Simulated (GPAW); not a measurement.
# As (R-3m) in GPAW: settings compared

Aim: see how the results for As move with the level of theory and the settings. Levels: r2SCAN, PBEsol+D3. Tasks: relaxation of cell and atoms.

All numbers are computed with GPAW 26.7.0; they aren't measurements. Logs are shortened: lines on timing, memory, paths and dates and some standing lists are left out, and cuts for length are marked. The log counts tension as positive stress, the text compression.

### Step 1. The structure

Symmetry: R-3m, No. 166, trigonal system. Conventional cell: a = 3.762 Å, b = 3.762 Å, c = 10.542 Å, α = 90.00°, β = 90.00°, γ = 120.00°. As (site symmetry 3m) is surrounded by 3 As at 2.51 Å.

### Step 2. Relaxation of cell and atoms, r2SCAN

Input file run.py:

```python
from ase import Atoms
from ase.filters import FrechetCellFilter
from ase.io import write
from ase.optimize import FIRE
from gpaw import GPAW, PW

atoms = Atoms(['As', 'As'],
              cell=[[1.8807968987, 1.0858785957, 3.5140619945],
                    [-1.8807968987, 1.0858785957, 3.5140619945],
                    [0.0, -2.1717571915, 3.5140619945]],
              scaled_positions=[[0.226, 0.226, 0.226],
                                [0.774, 0.774, 0.774]],
              pbc=True)

calc = GPAW(mode=PW(600),
            xc='MGGA_X_R2SCAN+MGGA_C_R2SCAN',
            kpts={'size': (6, 6, 6), 'gamma': True},
            occupations={'name': 'fermi-dirac', 'width': 0.05},
            nbands=13,
            convergence={'density': 1e-06, 'energy': 1e-06, 'eigenstates': 1e-10},
            maxiter=150,
            txt='gpaw.txt')
atoms.calc = calc
opt = FIRE(FrechetCellFilter(atoms), trajectory='relax.traj', logfile='-')
done = opt.run(fmax=0.05, steps=100)
calc.write('gs.gpw')
write('result.traj', atoms)
print('Converged:', done)
print('Cell:', atoms.cell.cellpar().round(4))
print('Volume:', round(atoms.get_volume(), 4))
print(atoms.get_scaled_positions().round(5))
```

Potentials or basis: GPAW PAW data sets (gpaw-data 1.2.1), pw.

Command:

```sh
$ OMP_NUM_THREADS=1 python run.py
```

gpaw.txt:

```text
__  _  _
 | _ |_)|_||  |
 |__||  | ||/\| - 26.7.0

Input parameters:
  mode=PW(ecut=600.0),
  convergence={'density': 1e-06, 'energy': 1e-06, 'eigenstates': 1e-10},
  kpts=MonkhorstPack(size=(6, 6, 6), gamma=True),
  maxiter=150,
  nbands=13,
  occupations=Occupations(name='fermi-dirac', width=0.05),
  xc=XC(name='MGGA_X_R2SCAN+MGGA_C_R2SCAN')

Diagonalizing LCAO Hamiltonian
Converting LCAO to pw mode

       As

       As

Atoms  # Å, Bohr magnetons
|   | symbol |         x |         y |        z |    initial magnetic moments |
|---|--------|-----------|-----------|----------|-----------------------------|
| 0 |     As | -0.000000 | -0.000000 | 2.382534 | ( 0.0000,  0.0000,  0.0000) |
| 1 |     As |  0.000000 | -0.000000 | 8.159652 | ( 0.0000,  0.0000,  0.0000) |

Unit cell  # Å
| periodic |         x |         y |        z |  lengths |    angles |
|----------|-----------|-----------|----------|----------|-----------|
|      yes |  1.880797 |  1.085879 | 3.514062 | 4.131000 | 54.167000 |
|      yes | -1.880797 |  1.085879 | 3.514062 | 4.131000 | 54.167000 |
|      yes |  0.000000 | -2.171757 | 3.514062 | 4.131000 | 54.167000 |

Number of symmetries: 12
Symmetry operations  # r_c * U_cc + t_c -> r_c
|    | kind |            matrix            |
|----|------|------------------------------|
|  0 |  E   |  1, 0, 0,  0, 1, 0,  0, 0, 1 |
|  1 |  σ   |  1, 0, 0,  0, 0, 1,  0, 1, 0 |
|  2 |  σ   |  0, 1, 0,  1, 0, 0,  0, 0, 1 |
|  3 |  C3  |  0, 1, 0,  0, 0, 1,  1, 0, 0 |
|  4 |  C3  |  0, 0, 1,  1, 0, 0,  0, 1, 0 |
|  5 |  σ   |  0, 0, 1,  0, 1, 0,  1, 0, 0 |
|  6 |  C2  |  0, 0,-1,  0,-1, 0, -1, 0, 0 |
|  7 |  S6  |  0, 0,-1, -1, 0, 0,  0,-1, 0 |
[... 102 lines left out ...]
xc functional:
  name: MGGA_X_R2SCAN+MGGA_C_R2SCAN with 2 nearest neighbor stencil

convergence criteria:
- Maximum integral of absolute [dens]ity change: 1e-06 electrons / valence electron
- Maximum [total energy] change in last 3 cyles: 1e-06 eV / valence electron
- Maximum integral of absolute [eigenst]ate change: 1e-10 eV^2 / valence electron
maximum number of iterations: 150

SCF iterations
|iter     | |      energy | eigst |  dens |
|---------|-|-------------|-------|-------|
|iter:   1| |  -27.954539 | -0.68 |       |
|iter:   2| |  -26.294433 | -1.78 | -1.19 |
|iter:   3| |-32899.472336 | +3.96 | -1.16 |
|iter:   4| |  -20.833982 | +2.31 | +1.54 |
|iter:   5| |  -26.324751 | +0.34 | -0.93 |
|iter:   6| |  -26.336408 | -1.73 | -1.49 |
|iter:   7| |  -26.336552 | -3.52 | -1.72 |
|iter:   8| |  -26.335536 | -3.76 | -1.95 |
|iter:   9| |  -26.335647 | -5.45 | -2.61 |
|iter:  10| |  -26.335715 | -5.43 | -2.86 |
|iter:  11| |  -26.335721 | -6.51 | -3.40 |
|iter:  12| |  -26.335721c| -7.39 | -3.76 |
|iter:  13| |  -26.335721c| -8.83 | -4.15 |
|iter:  14| |  -26.335721c| -9.19 | -4.42 |
|iter:  15| |  -26.335721c| -9.79 | -4.93 |
|iter:  16| |  -26.335721c|-10.54c| -6.31c|

Converged in 16 steps
Energy contributions relative to reference atoms: (reference = -123005.947200)

Energy contributions:
  Kinetic:          15.442878
  Coulomb:         -14.579175
  Zero:             -0.233469
  External:          0.000000
  Xc:              -26.964928
  Entropy:          -0.002053
  Spinorbit:         0.000000
  ----------------------------
  Free energy:     -26.336748
  Extrapolated:    -26.335721
[... 234 lines left out ...]
No gap
No difference between direct/indirect transitions

Stress tensor  # eV/Ang^3
|         x |         y |         z |
|-----------|-----------|-----------|
| -0.009051 |  0.000000 | -0.000000 |
|  0.000000 | -0.009051 | -0.000000 |
| -0.000000 | -0.000000 | -0.008495 |

Forces  # eV/Ang
|       x |        y |        z |
|---------|----------|----------|
| 0.00000 | -0.00000 |  0.03423 |  # As   0
| 0.00000 |  0.00000 | -0.03423 |  # As   1

Interpolating wave functions to new cell

       As

       As

Atoms  # Å, Bohr magnetons
|   | symbol |         x |         y |        z |    initial magnetic moments |
|---|--------|-----------|-----------|----------|-----------------------------|
| 0 |     As | -0.000000 | -0.000000 | 2.391712 | ( 0.0000,  0.0000,  0.0000) |
| 1 |     As |  0.000000 | -0.000000 | 8.183395 | ( 0.0000,  0.0000,  0.0000) |

Unit cell  # Å
| periodic |         x |         y |        z |  lengths |    angles |
|----------|-----------|-----------|----------|----------|-----------|
|      yes |  1.887220 |  1.089587 | 3.525036 | 4.144234 | 54.179347 |
|      yes | -1.887220 |  1.089587 | 3.525036 | 4.144234 | 54.179347 |
|      yes | -0.000000 | -2.179173 | 3.525036 | 4.144234 | 54.179347 |
[... 1228 lines left out ...]
Fermi level: 6.563
Eigenvalues  # (at kpt = [0.000, 0.000, 0.000])
| band index |      eig [eV] | occ [0-2] |
|------------|---------------|-----------|
|          0 |        -8.975 |     2.000 |
|          1 |         0.521 |     2.000 |
|          2 |         3.989 |     2.000 |
|          3 |         4.364 |     2.000 |
|          4 |         4.364 |     2.000 |
|          5 |         8.277 |     0.000 |
|          6 |         9.535 |     0.000 |
|          7 |         9.535 |     0.000 |
|          8 |        13.937 |     0.000 |
|          9 |        13.937 |     0.000 |
|         10 |        14.506 |     0.000 |
|         11 |        15.881 |     0.000 |
|         12 |        15.881 |     0.000 |

No gap
No difference between direct/indirect transitions

Stress tensor  # eV/Ang^3
|        x |        y |         z |
|----------|----------|-----------|
| 0.002367 | 0.000000 |  0.000000 |
| 0.000000 | 0.002367 |  0.000000 |
| 0.000000 | 0.000000 | -0.000961 |

Forces  # eV/Ang
|        x |        y |        z |
|----------|----------|----------|
|  0.00000 |  0.00000 | -0.08167 |  # As   0
| -0.00000 | -0.00000 |  0.08167 |  # As   1

Interpolating wave functions to new cell

       As

       As

Atoms  # Å, Bohr magnetons
|   | symbol |         x |         y |        z |    initial magnetic moments |
|---|--------|-----------|-----------|----------|-----------------------------|
| 0 |     As | -0.000000 | -0.000000 | 2.401759 | ( 0.0000,  0.0000,  0.0000) |
| 1 |     As | -0.000000 | -0.000000 | 8.232019 | ( 0.0000,  0.0000,  0.0000) |
[... 168 lines left out ...]
Fermi level: 6.573
Eigenvalues  # (at kpt = [0.000, 0.000, 0.000])
| band index |      eig [eV] | occ [0-2] |
|------------|---------------|-----------|
|          0 |        -8.977 |     2.000 |
|          1 |         0.533 |     2.000 |
|          2 |         3.999 |     2.000 |
|          3 |         4.366 |     2.000 |
|          4 |         4.367 |     2.000 |
|          5 |         8.274 |     0.000 |
|          6 |         9.541 |     0.000 |
|          7 |         9.541 |     0.000 |
|          8 |        13.950 |     0.000 |
|          9 |        13.950 |     0.000 |
|         10 |        14.529 |     0.000 |
|         11 |        15.895 |     0.000 |
|         12 |        15.895 |     0.000 |

No gap
No difference between direct/indirect transitions

Stress tensor  # eV/Ang^3
|        x |         y |         z |
|----------|-----------|-----------|
| 0.001743 | -0.000000 | -0.000000 |
| 0.000000 |  0.001743 |  0.000000 |
| 0.000000 |  0.000000 | -0.001585 |

Forces  # eV/Ang
|       x |        y |        z |
|---------|----------|----------|
| 0.00000 |  0.00000 | -0.05939 |  # As   0
| 0.00000 | -0.00000 |  0.05939 |  # As   1

Interpolating wave functions to new cell

       As

       As

Atoms  # Å, Bohr magnetons
|   | symbol |         x |         y |        z |    initial magnetic moments |
|---|--------|-----------|-----------|----------|-----------------------------|
| 0 |     As | -0.000000 | -0.000000 | 2.400849 | ( 0.0000,  0.0000,  0.0000) |
| 1 |     As | -0.000000 | -0.000000 | 8.234185 | ( 0.0000,  0.0000,  0.0000) |

Unit cell  # Å
| periodic |         x |         y |        z |  lengths |    angles |
|----------|-----------|-----------|----------|----------|-----------|
|      yes |  1.894921 |  1.094033 | 3.545011 | 4.165902 | 54.112443 |
|      yes | -1.894921 |  1.094033 | 3.545011 | 4.165902 | 54.112443 |
|      yes | -0.000000 | -2.188067 | 3.545011 | 4.165902 | 54.112443 |
[... 179 lines left out ...]
No gap
No difference between direct/indirect transitions

Stress tensor  # eV/Ang^3
|         x |         y |         z |
|-----------|-----------|-----------|
|  0.001043 | -0.000000 | -0.000000 |
| -0.000000 |  0.001043 |  0.000000 |
| -0.000000 |  0.000000 | -0.002267 |

Forces  # eV/Ang
|       x |        y |        z |
|---------|----------|----------|
| 0.00000 |  0.00000 | -0.03444 |  # As   0
| 0.00000 | -0.00000 |  0.03444 |  # As   1

# Writing to gs.gpw (mode='')
```

It took 12 min on 1 thread of Arm Neoverse V1, shared host; peak memory 0.49 GiB.

What came out:

* Free energy: -26.3423 eV
* Relaxed volume: 22.05 Å³/atom
* Relaxed cell: a = 4.166 Å, b = 4.166 Å, c = 4.166 Å, α = 54.11°, β = 54.11°, γ = 54.11°
* Space group after relaxing (to 0.05 Å): R-3m (No. 166)
* Energy gained by relaxing: 2.7 meV/atom
* Ionic steps: 10
* Pressure after relaxing: 0.0 GPa
* Largest force after relaxing: 0.034 eV/Å
* Band gap on the k mesh: none (metal or under the smearing width)

Forces on the atoms (eV/Å):
```
As   0.000  0.000 -0.034
As   0.000  0.000  0.034
```

Stress tensor (GPa, compression positive):
```
-0.17  0.00  0.00
 0.00 -0.17  0.00
 0.00  0.00  0.36
```

Step by step:
| step | energy change (eV) | largest force (eV/Å) | pressure (GPa) | volume (Å³) |
| --- | --- | --- | --- | --- |
| 1 | 0.0000 | 0.0709 | 1.75 | 43.06 |
| 2 | -0.0016 | 0.0342 | 1.42 | 43.21 |
| 3 | -0.0035 | 0.0264 | 0.85 | 43.49 |
| 4 | -0.0046 | 0.0880 | 0.18 | 43.85 |
| 5 | -0.0045 | 0.1189 | -0.37 | 44.20 |
| 6 | -0.0046 | 0.1124 | -0.34 | 44.19 |
| 7 | -0.0048 | 0.0997 | -0.28 | 44.17 |
| 8 | -0.0050 | 0.0817 | -0.20 | 44.15 |
| 9 | -0.0053 | 0.0594 | -0.10 | 44.12 |
| 10 | -0.0054 | 0.0344 | 0.01 | 44.10 |

Final structure:
```cif
data_structure
_symmetry_space_group_name_H-M 'P 1'
_symmetry_Int_Tables_number 1
_cell_length_a 4.1659
_cell_length_b 4.1659
_cell_length_c 4.1659
_cell_angle_alpha 54.112
_cell_angle_beta 54.112
_cell_angle_gamma 54.112
_cell_volume 44.10
loop_
_atom_site_label
_atom_site_type_symbol
_atom_site_fract_x
_atom_site_fract_y
_atom_site_fract_z
_atom_site_occupancy
As1 As 0.22575 0.22575 0.22575 1
As2 As 0.77425 0.77425 0.77425 1
```

Caveat: the real-space grid changes only in steps as the cell moves; the PAW data sets were made with another functional, which shifts forces and pressure a little. Zero-point motion and thermal expansion aren't in these numbers.

(Part 1 of 2 ends here.)
